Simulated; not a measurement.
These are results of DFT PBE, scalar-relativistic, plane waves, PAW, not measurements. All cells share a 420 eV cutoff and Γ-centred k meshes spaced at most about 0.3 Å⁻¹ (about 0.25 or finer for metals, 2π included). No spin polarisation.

Temperature and zero-point effects are left out.

Compare these two cells of Nb2C, each relaxed at this level.

1.

```
CELL_PARAMETERS angstrom
4.94835 0.00000 0.00000
0.00000 5.51779 0.00000
0.00000 0.00000 3.08697
ATOMIC_POSITIONS crystal
Nb 0.25726 0.84520 0.50000
Nb 0.75726 0.65480 0.00000
Nb 0.74274 0.15480 0.50000
Nb 0.24274 0.34520 0.00000
C 0.50000 0.50000 0.50000
C 0.00000 0.00000 0.00000
```

2.

```
CELL_PARAMETERS angstrom
3.08853 0.00000 0.00000
0.00000 3.27560 0.00000
0.00000 0.00000 8.22038
ATOMIC_POSITIONS crystal
Nb 0.00000 0.00000 0.27608
Nb 0.00000 0.00000 0.72392
Nb 0.00000 0.50000 0.00000
Nb 0.50000 0.50000 0.50000
C 0.50000 0.50000 0.21265
C 0.50000 0.50000 0.78735
```

Problem. Which would you expect to be lower, and how large is the difference?

Solution. Cell 1 is lower, by 0.32 eV/atom. Cell 1 has the anti-CaCl2 type, space group Pnnm (No. 58), 14.0 Å³/atom and no gap on its mesh; cell 2 has space group Pmmm (No. 47), 13.9 Å³/atom and no gap. Counting C atoms around Nb (those within 1.25 times the shortest such distance or 1.15 times the sum of covalent radii; a slash parts the counts of unlike sites), cell 1 has Nb 3 and cell 2 has Nb 2/4. In cell 1, around Nb lie 3 C at 2.18–2.25 Å and 12 Nb at 2.95–3.16 Å; C has 6 Nb at 2.18–2.25 Å. In cell 2, around Nb on a site of symmetry mm2 lie 4 C at 2.31 Å, 6 Nb at 2.80–2.91 Å, 2 Nb at 3.09 Å and 2 Nb at 3.28 Å; around Nb on a site of symmetry mmm lie 4 C at 2.33 Å, 4 Nb at 2.80 Å, 2 Nb at 3.09 Å and 2 Nb at 3.28 Å; C has 7 Nb at 2.31–2.36 Å; 1 more site not described. Origin: cell 1, invented; cell 2, invented, then shaken at random and relaxed again. The lowest form computed isn't among them: it has space group Pnma (No. 62), 14.1 Å³/atom, is reached from a Materials Project cell and lies 6 meV/atom below the best shown.

Cells relaxed within their symmetry can be saddle points. Some candidate types were left out of the draw beforehand, so a known form may be missing.
